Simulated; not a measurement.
## InAg3 under changes of volume

One of the cells (17.791 Å³/atom); the others are scaled copies at fixed shape and fractional positions:

```
In Ag
1.0
     4.14400    0.00000    0.00000
     0.00000    4.14400    0.00000
     0.00000    0.00000    4.14400
In Ag
1 3
Cartesian
  0.0000 0.0000 0.0000
  2.0720 2.0720 0.0000
  2.0720 0.0000 2.0720
  0.0000 2.0720 2.0720
```

| Property | Result |
| --- | --- |
| Program | unnamed code |
| Functional | PBE |
| Potentials or basis | built-in PAW |
| Cutoff | 420 eV (not typed: the program's choice for these potentials) |
| k mesh | 7 × 7 × 7 |
| Occupations | fermi-dirac, width 0.05 eV |
| Spin | no spin polarisation |

```csv
volume (Å³/atom),energy over the lowest point (meV/atom),pressure (GPa)
16.723,88.04,14.6
17.079,59.18,11.4
17.435,36.97,8.6
17.791,20.60,6.2
18.147,?,?
18.503,2.72,2.1
18.858,0.00,0.4
```

Question: What does the run at 18.147 Å³/atom give?

Answer: Energy over the lowest point 9.40 meV/atom; pressure 4.0 GPa.

Worked out: A Birch-Murnaghan fit of order 3 (a polynomial in V^(-2/3)) to the other rows has its minimum at 18.95 Å³/atom, just outside them, with B0 = V·E''(V) = 81 GPa and B' = 5.9. It gives 9.40 meV/atom at 18.147 Å³/atom, against the run's 9.40, and -dE/dV = 4.0 GPa, against 4.0.

Energies are extrapolated to zero smearing.

Run times: 7 timed runs behind this (PBE single point; inputs of 4 atoms) needed 1.1 to 1.7 s of wall time each (median 1.3 s), on 2 threads of AMD EPYC 7B13 (Zen 3). Launch command: `dft run input.yaml --threads 2 --pin off --max-ram 5120MiB --backend cpu --events-out ev --progress --plain --runs-dir out`. The hosts were shared with other jobs. The program was a development build.
